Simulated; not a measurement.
The system is TaF3.

```
CELL_PARAMETERS angstrom
3.90120 0.00000 0.00000
0.00000 3.90120 0.00000
0.00000 0.00000 3.90120
ATOMIC_POSITIONS crystal
Ta 0.00000 0.00000 0.00000
F 0.00000 0.00000 0.50000
F 0.00000 0.50000 0.00000
F 0.50000 0.00000 0.00000
```

```yaml
Program: an electronic-structure code
Task: relaxation of cell and atoms
Functional: RPBE
Dispersion: D4
Potentials_or_basis: built-in PAW
Cutoff: "420 eV (not typed: the program's choice for these potentials)"
k_mesh: 5 × 5 × 5
Occupations: fermi-dirac, width 0.05 eV
Spin: no spin polarisation
```

At the start: volume 14.84 Å³/atom.

Q: Where does the relaxation end?

A: It ends after 10 steps and the volume is 17.72 Å³/atom (+19.4 %); space group Pm-3m (No. 221, to 0.05 Å).

Step by step:
| step | energy change (eV) | largest force (eV/Å) | volume (Å³) |
| --- | --- | --- | --- |
| 1 | 0.0000 | 0.0000 | 59.37 |
| 2 | -0.7080 | 0.0000 | 68.16 |
| 3 | -0.7144 | 0.0000 | 69.19 |
| 4 | -0.7141 | 0.0000 | 69.40 |
| 5 | -0.8005 | 0.0000 | 69.40 |
| 6 | -0.8062 | 0.0000 | 70.56 |
| 7 | -0.8056 | 0.0000 | 70.82 |
| 8 | -0.8106 | 0.0000 | 70.82 |
| 9 | -0.8105 | 0.0000 | 70.87 |
| 10 | -0.8107 | 0.0000 | 70.87 |

Final structure:
```cif
data_structure
_symmetry_space_group_name_H-M 'P 1'
_symmetry_Int_Tables_number 1
_cell_length_a 4.1382
_cell_length_b 4.1382
_cell_length_c 4.1382
_cell_angle_alpha 90.000
_cell_angle_beta 90.000
_cell_angle_gamma 90.000
_cell_volume 70.87
loop_
_atom_site_label
_atom_site_type_symbol
_atom_site_fract_x
_atom_site_fract_y
_atom_site_fract_z
_atom_site_occupancy
Ta1 Ta 0.00000 0.00000 0.00000 1
F1 F 0.00000 0.00000 0.50000 1
F2 F 0.00000 0.50000 0.00000 1
F3 F 0.50000 0.00000 0.00000 1
```

Caveat: the volume moved by over 15 %; the plane-wave basis is chosen anew once the cell has moved, so the energies of steps on either side of that aren't comparable; the pressure holds a Pulay correction of +0.4 GPa for the finite cutoff; pairwise dispersion overbinds metals, which lowers pressure and volume; the PAW data sets come from PBE, with cores solved anew for the run's functional, which leaves a small shift of forces and pressure.

Time and hardware: the RPBE+D4 cell relaxation behind this (4 atoms in its input) took 5.8 s of wall time on 2 threads of Intel Xeon 6975P-C (Granite Rapids), with a peak memory of 0.38 GiB. Launch command: `dft run input.yaml --threads 2 --pin off --max-ram 5632MiB --backend cpu --events-out ev --progress --plain --runs-dir out`. The host was shared, so the time is rough. The program was a development build.
